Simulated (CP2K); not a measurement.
Runs of CP2K 2026.2 on SiC (Moissanite 3C). Symmetry: F-43m, No. 216, cubic system. Conventional cell: a = 4.358 Å, b = 4.358 Å, c = 4.358 Å, α = 90.00°, β = 90.00°, γ = 90.00°. Around Si (site symmetry -43m) lie 4 C at 1.89 Å. C (site symmetry -43m) is surrounded by 4 Si at 1.89 Å. 

```csv
task,level,smearing,EPS_DEFAULT,NGRIDS,CUTOFF of the grids,points a segment of the path (NPOINTS),bands added on the path,gap on the mesh (eV),pressure (GPa),V0 of scaled cells (Å³/atom),B0 (GPa)
equation of state,PBEsol,fermi-dirac 0.05 eV,1.0E-9,5,450 Ry,-,-,-,-,(a),(c)
band structure,PBE,fermi-dirac 0.05 eV,1.0E-9,4,450 Ry,10,4,1.55,(b),-,-
band structure,TB-mBJ,fermi-dirac 0.05 eV,1.0E-9,5,675 Ry,10,6,1.99,-,-,-
band structure,PBEsol,fermi-dirac 0.01 eV,1.0E-10,5,450 Ry,8,2,1.41,1.7,-,-
equation of state,PBE,fermi-dirac 0.05 eV,1.0E-10,4,450 Ry,-,-,-,-,10.47,211
```

Alike in all rows: potentials or basis POTENTIAL_UZH Si GTH-PBE-q4, C GTH-PBE-q4; TZVP-MOLOPT-PBE-GTH basis; no spin polarisation; cell as given; k mesh 10 × 10 × 10.

Fill in the values left out.

(a) 10.43; (b) 2.7; (c) 216.

Caveats: the basis of atomic orbitals isn't converged, which shifts pressures, moduli and gaps; the potentials were made for another functional, which shifts forces and pressure (some runs); this is a model potential without an energy functional, so only levels have meaning (some runs).

A k mesh can miss the band edges.

Not every run made on this cell is shown here.

Wall time of the runs with 2 atoms in the input: PBE band structure, 40 s on 2 threads; PBEsol band structure, 75 s on 2 threads; TB-mBJ band structure, 1.7 min on 2 threads; PBEsol equation of state, 4.8 min on 2 threads; PBE equation of state, 4.9 min on one thread. They ran on Arm Neoverse V1. The times give a sense of scale, and aren't a controlled comparison. The hosts were shared with other jobs.
